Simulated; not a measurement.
# GaN: Mg on a Ga site

The calculation used DFT PBE, scalar-relativistic, plane waves, PAW. (420 eV cutoff, 2×2×2 k-mesh, Gaussian smearing of 0.01 eV, collinear spin in charge 0 alone)

Host crystal, relaxed:

```xyz
2
Lattice="0.0000 2.2742 2.2742 2.2742 0.0000 2.2742 2.2742 2.2742 0.0000" Properties=species:S:1:pos:R:3 pbc="T T T"
Ga    0.0000    0.0000    0.0000
N     1.1371    1.1371    1.1371
```

Supercell of 54 atoms, rows in host cell vectors: 3 -3 0; 3 0 -3; 3 0 0. Atoms relax at the host's cell from a start displaced at random by 0.06 Å near the defect, so other minima may exist. The cell is small, so energies carry finite-size errors of tenths of an eV. The host's Kohn–Sham gap is 1.54 eV. Atoms are taken from and returned to the elements' standard states. Charged cells are corrected for image charges with the computed static dielectric tensor (mean 11.0) and aligned with the host's potential at far atoms (alignment terms reach 0.07 eV; the program doubts the alignment in some charges, where it is up to 0.07 eV). No band-filling term is added, and the Fermi level counts from the host's valence band top.

Defect: Mg on a Ga site set at (0.000, 0.000, 0.000) of the host cell. Before relaxation its nearest neighbours are 4 N at 1.97 Å.

```json
{"charge": "0", "E_f at the valence band top (eV)": "1.03", "over the neutral state (eV)": "0.00", "moment (μB)": "0.25", "largest move (Å)": "0.08", "atoms near the site": "4 N at 2.05 Å"}
{"charge": "-1", "E_f at the valence band top (eV)": "1.24", "over the neutral state (eV)": "0.21", "moment (μB)": "0.00", "largest move (Å)": "0.07", "atoms near the site": "4 N at 2.04 Å"}
```

Among the charges computed the stable one is 0 at the valence band top, changing to -1 at 0.21 eV. In charge 0 the cell has partly filled bands: a level of the defect may be part filled, the carrier may sit in the host's bands, or levels may cross between the k points, so transitions that involve it are doubtful. Fractional moments come from partly filled bands of the small cell.

Cost: 3 runs of about 66 core-minutes in all, on Intel Xeon Processor @ 2.50GHz (Skylake/Cascade Lake) (shared hosts).